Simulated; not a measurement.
## LaSc₃B₄O₁₂: field gradients at two levels of theory

Cell: a COD entry, ions relaxed with PBE at fixed cell.

Space group C2/c (No. 15); a = 7.7270, b = 9.8400, c = 12.0460 Å, β = 105.42°.

| site | Wyckoff | site symmetry | x | y | z |
| --- | --- | --- | --- | --- | --- |
| La | 4e | 2 | 0.5000 | 0.5382 | 0.2500 |
| Sc3 | 4e | 2 | 0.5000 | 0.0750 | 0.2500 |
| Sc5 | 8f | 1 | 0.5489 | 0.7509 | 0.5260 |
| B9 | 8f | 1 | 0.7017 | 0.8061 | 0.2258 |
| B13 | 8f | 1 | 0.2454 | 0.0253 | 0.9997 |
| O17 | 8f | 1 | 0.9019 | 0.9076 | 0.0681 |
| O21 | 8f | 1 | 0.2446 | 0.1151 | 0.4931 |
| O25 | 8f | 1 | 0.3898 | 0.0943 | 0.0686 |
| O29 | 8f | 1 | 0.3368 | 0.2277 | 0.2940 |
| O33 | 8f | 1 | 0.7040 | 0.0558 | 0.7422 |
| O37 | 8f | 1 | 0.5672 | 0.7404 | 0.1466 |

One atom of each set is listed; the run and its k-mesh use a cell of 40 atoms with edges of 6.26, 6.26, 12.05 Å.

First run. Method: Kohn–Sham DFT, PBE, plane waves and PAW, scalar-relativistic, 420 eV cutoff, Γ-centred 4×4×2 k-points, Fermi–Dirac smearing 0.02 eV.

| site | V_zz (10²¹ V/m²) | η |
| --- | --- | --- |
| La | -6.76 | 0.57 |
| Sc3 | -2.29 | 0.27 |
| Sc5 | 2.22 | 0.84 |
| B9 | 2.61 | 0.07 |
| B13 | 2.64 | 0.04 |
| O17 | -5.43 | 0.88 |
| O21 | -5.59 | 0.95 |
| O25 | -6.18 | 0.86 |
| O29 | -5.35 | 0.97 |
| O33 | -5.48 | 0.91 |
| O37 | -5.44 | 0.85 |

Second run. The same atoms and settings, except that the functional is r2SCAN and the cutoff is 500 eV.

Task: Given the first result, estimate the second.

Result: 

| site | V_zz | η | change of V_zz |
| --- | --- | --- | --- |
| La | -6.94 | 0.58 | -0.18 |
| Sc3 | -2.28 | 0.28 | +0.01 |
| Sc5 | 2.20 | 0.85 | -0.02 |
| B9 | 2.74 | 0.07 | +0.13 |
| B13 | 2.77 | 0.04 | +0.13 |
| O17 | -5.51 | 0.90 | -0.08 |
| O21 | -5.70 | 0.93 | -0.11 |
| O25 | -6.23 | 0.86 | -0.05 |
| O29 | -5.47 | 0.95 | -0.12 |
| O33 | -5.51 | 0.93 | -0.03 |
| O37 | -5.49 | 0.87 | -0.05 |

The largest change of V_zz is on La, from -6.76 to -6.94. In per cent, |V_zz| changes by +3 on La, -1 to 0 on Sc, +5 on B, +1 to +2 on O (all sites that start above 0.5).

Without spin–orbit coupling (the program notes it for La) the gradients can shift by some per cent, and by up to a factor of two, as the program warns.
For the first run: At this cell the principal stresses reach 5 GPa in size with PBE, which can matter for small gradients.
For the second run: The largest force is 0.3 eV/Å, so the atoms aren't at the calculated equilibrium and relaxing them would move these values.

Run times: of two timed runs behind this (inputs of 40 atoms), the shorter took 2.2 min of wall time and the longer 4.1 min, on one thread of Intel Xeon 6975P-C (Granite Rapids). Launch command: `dft run input.yaml --threads 1 --pin off --max-ram 3072MiB --backend cpu --events-out ev --progress --plain --runs-dir out`. The hosts were shared, and the program was a development build.
